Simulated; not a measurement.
Task: a reaction energy of NaMgF3 from NaF and MgF2, with the program through its Python package. Give the script and its output. Level of theory (first run): LDA, PAW, cutoff 450 eV, 6×6×6 k-points, fixed occupations.

`namgf3_reaction.py`
```python
"""Reaction energy of NaMgF3 from NaF and MgF2, after relaxing cells and atoms."""

from collections import Counter
import logging
import sys
import warnings

import dft as az
import numpy as np

logging.basicConfig(stream=sys.stdout, format="%(levelname)s %(message)s")
log = logging.getLogger("dft_job")
log.setLevel(logging.INFO)

XC = "lda"
CUTOFF_EV = 450
K_SPACING = 0.3
OCCUPATIONS = "fixed"

PHASES = {
    "NaMgF3 Pm-3m": (
        [(3.876, 0.0, 0.0), (0.0, 3.876, 0.0), (0.0, 0.0, 3.876)],
        [
            ("Na", (0.0, 0.0, 0.0)),
            ("Mg", (0.5, 0.5, 0.5)),
            ("F", (0.5, 0.5, 0.0)),
            ("F", (0.0, 0.5, 0.5)),
            ("F", (0.5, 0.0, 0.5)),
        ],
    ),
    "NaF Fm-3m": (
        [(0.0, 2.32, 2.32), (2.32, 0.0, 2.32), (2.32, 2.32, 0.0)],
        [
            ("Na", (0.0, 0.0, 0.0)),
            ("F", (0.5, 0.5, 0.5)),
        ],
    ),
    "MgF2 P4_2/mnm": (
        [(4.625, 0.0, 0.0), (0.0, 4.625, 0.0), (0.0, 0.0, 3.052)],
        [
            ("Mg", (0.0, 0.0, 0.0)),
            ("Mg", (0.5, 0.5, 0.5)),
            ("F", (0.303, 0.303, 0.0)),
            ("F", (0.197, 0.803, 0.5)),
            ("F", (0.697, 0.697, 0.0)),
            ("F", (0.803, 0.197, 0.5)),
        ],
    ),
}


def build(vectors, sites):
    crystal = az.Crystal(lattice=az.Lattice.of(vectors))
    for symbol, position in sites:
        crystal = crystal.atom(symbol, position)
    return crystal


def run_phase(name, crystal):
    calc = (
        crystal.calculation()
        .functional(XC)
        .basis(CUTOFF_EV)
        .kpoints(spacing=K_SPACING)
        .occupations(OCCUPATIONS)
        .stress()
    )
    calc = calc.relax(force_tolerance=0.03, max_steps=60, cell=True)
    return calc.run(threads=1, backend="cpu")


def counts(outcome):
    return Counter(site.symbol for site in outcome.lattice.sites)


def volume_per_atom(outcome):
    return abs(np.linalg.det(outcome.lattice.cell_ang)) / len(outcome.lattice.sites)

warnings.simplefilter("ignore", az.DeckWarning)

phases = {name: build(*cell) for name, cell in PHASES.items()}

done = {}
for name, crystal in phases.items():
    done[name] = run_phase(name, crystal)
    log.info(f"{name}: {done[name].report['energy_sigma0_ev']:.4f} eV, {len(done[name].lattice.sites)} atoms")

# cells of each reactant that make one cell of the product
elements = sorted(counts(done["NaMgF3 Pm-3m"]))
matrix = np.array([[counts(done[name])[e] for name in ("NaF Fm-3m", "MgF2 P4_2/mnm")] for e in elements], float)
x = np.linalg.lstsq(matrix, [counts(done["NaMgF3 Pm-3m"])[e] for e in elements], rcond=None)[0]
energy = done["NaMgF3 Pm-3m"].report["energy_sigma0_ev"] - sum(k * done[name].report["energy_sigma0_ev"] for k, name in zip(x, ("NaF Fm-3m", "MgF2 P4_2/mnm")))
n = len(done["NaMgF3 Pm-3m"].lattice.sites)
before = sum(k * len(done[name].lattice.sites) * volume_per_atom(done[name]) for k, name in zip(x, ("NaF Fm-3m", "MgF2 P4_2/mnm"))) / n
log.info(f"{x[0]:.3f} cells of NaF Fm-3m + {x[1]:.3f} cells of MgF2 P4_2/mnm -> 1 cell of NaMgF3 Pm-3m")
log.info(f"reaction energy {1000 * energy / n:+.1f} meV/atom ({96.4853 * energy / n:+.2f} kJ per mole of atoms)")
log.info(f"volume per atom {before:.3f} -> {volume_per_atom(done['NaMgF3 Pm-3m']):.3f} A^3")
```

```console
$ python namgf3_reaction.py
INFO NaMgF3 Pm-3m: -5757.3163 eV, 5 atoms
INFO NaF Fm-3m: -2263.0984 eV, 2 atoms
INFO MgF2 P4_2/mnm: -6988.7081 eV, 6 atoms
INFO 1.000 cells of NaF Fm-3m + 0.500 cells of MgF2 P4_2/mnm -> 1 cell of NaMgF3 Pm-3m
INFO reaction energy +27.2 meV/atom (+2.63 kJ per mole of atoms)
INFO volume per atom 10.816 -> 11.240 A^3
```

The reaction energy is +27.2 meV an atom, so the product lies above the reactants. The volume per atom goes from 10.816 to 11.240 Å³ (+3.9 %).

What to keep in mind:
- Total energies depend on the potentials; only differences at equal settings carry meaning.
- Of the deposited cell: it was measured well above room temperature.
- The cells come from databases of deposited and of computed structures, and not all need be stable phases.
- The reactants and the product are the structures named, not necessarily the lowest of each compound, so sign and change of volume hang on that choice. A semilocal functional's error on such energies is often 0.05 to 0.1 eV an atom, and 0.1 to 0.3 eV against gases such as O2 or F2.
- Wall time of the script: 25 s on 1 thread of Arm Neoverse V2 (shared host), peak memory 0.4 GiB.
